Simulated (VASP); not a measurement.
Input of a VASP 6.6.1 run:

The input INCAR:

```
PREC     = Accurate       # precision mode
ENCUT    = 520            # plane-wave cutoff, eV
EDIFF    = 1E-7           # SCF threshold, eV
ISMEAR   = -5             # smearing method
SIGMA    = 0.05           # smearing width, eV
LREAL    = False          # projectors in reciprocal space
LASPH    = True           # aspherical terms in the spheres
NELM     = 80             # most SCF steps
ALGO     = Normal         # electronic algorithm
ISIF     = 2              # what is computed and relaxed
LWAVE    = False          # write WAVECAR
LCHARG   = True           # write CHGCAR
GGA      = RE             # functional
IVDW     = 13             # dispersion correction
LELF     = True           # ELF
```

Contents of KPOINTS:

```
regular mesh
0
Gamma
  7 7 5
```

File POSCAR:

```
GaSb
1.0
    2.7162208707      2.7162208707     -1.5692083240
   -2.7162208707      2.7162208707      1.5692083240
    2.7162208707     -2.7162208707      4.7076249721
Ga Sb
2 2
Direct
    0.5361917300      0.8580392000      0.3406401200
    0.4638082700      0.3919608000      0.9093598800
    0.0173403200      0.0181847000      0.0028109700
    0.9826596800      0.4818153000      0.4971890300
```

Potentials or basis: VASP PAW PBE potentials, release 64 (Ga_d, Sb).

Run with:

```console
$ cat potpaw_PBE.64/Ga_d/POTCAR potpaw_PBE.64/Sb/POTCAR > POTCAR
$ mpirun -np 1 vasp_std > vasp.out
```

**Question.** Predict the dispersion energy per atom.

**Answer.** -0.815 eV.

**Question.** What does it give for the largest force?

**Answer.** 1.770 eV/Å.

Stress tensor (GPa, compression positive):
```
-1.14 -0.30  0.37
-0.30  3.64  0.38
 0.37  0.38 -0.34
```

Caveat: the PAW data sets were made with another functional, which shifts forces and pressure a little; pairwise dispersion overbinds metals, which lowers pressure and volume; tetrahedron occupations give inexact forces and stress in metals. The run has no spin-orbit coupling, so splittings on Sb are missing.

Cost: the VASP run behind this (4 atoms in its input) took 2.4 min of wall time on one MPI rank of Intel Xeon Platinum 8488C (Sapphire Rapids). The host was shared, so the time is rough.
